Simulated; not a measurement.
The system is YAs.

```
Y As
1.0
     0.00000    2.90500    2.90500
     2.90500    0.00000    2.90500
     2.90500    2.90500    0.00000
Y As
1 1
Direct
  0.50000 0.50000 0.50000
  0.00000 0.00000 0.00000
```

```yaml
Program: an electronic-structure code
Task: single point
Functional: PBE
Potentials_or_basis: built-in PAW
Cutoff: "420 eV (not typed: the program's choice for these potentials)"
k_mesh: 8 × 8 × 8
Occupations: fermi-dirac, width 0.05 eV
Spin: no spin polarisation
```

On this cell: pressure 0.6 GPa; largest force zero by symmetry; band gap on the k mesh none (metal or under the smearing width).

The same run follows on a disturbed copy (atoms moved at random, drawn with an rms of 0.05 Å):

```
Y As
1.0
     0.00000    2.90500    2.90500
     2.90500    0.00000    2.90500
     2.90500    2.90500    0.00000
Y As
1 1
Direct
  0.50473 0.50111 0.50396
  0.00896 0.00223 0.99823
```

Problem. What changes?

Solution. The energy (extrapolated to zero smearing) moves by +0.6 meV/atom; pressure 0.6 GPa; largest force 0.106 eV/Å; band gap on the k mesh none (metal or under the smearing width).

Forces in eV/Å, atoms in the order of the input:
```
Y   -0.068 -0.022  0.078
As   0.068  0.022 -0.078
```

Cost: of two timed runs behind this (PBE single point; inputs of 2 atoms), the shorter needed 0.85 s of wall time and the longer 6.5 s, on 2 threads of Arm Neoverse V2. Launch command: `dft run input.yaml --threads 2 --pin off --max-ram 5120MiB --backend cpu --events-out ev --progress --plain --runs-dir out`. The hosts were shared, so the times are rough. The program was a development build.
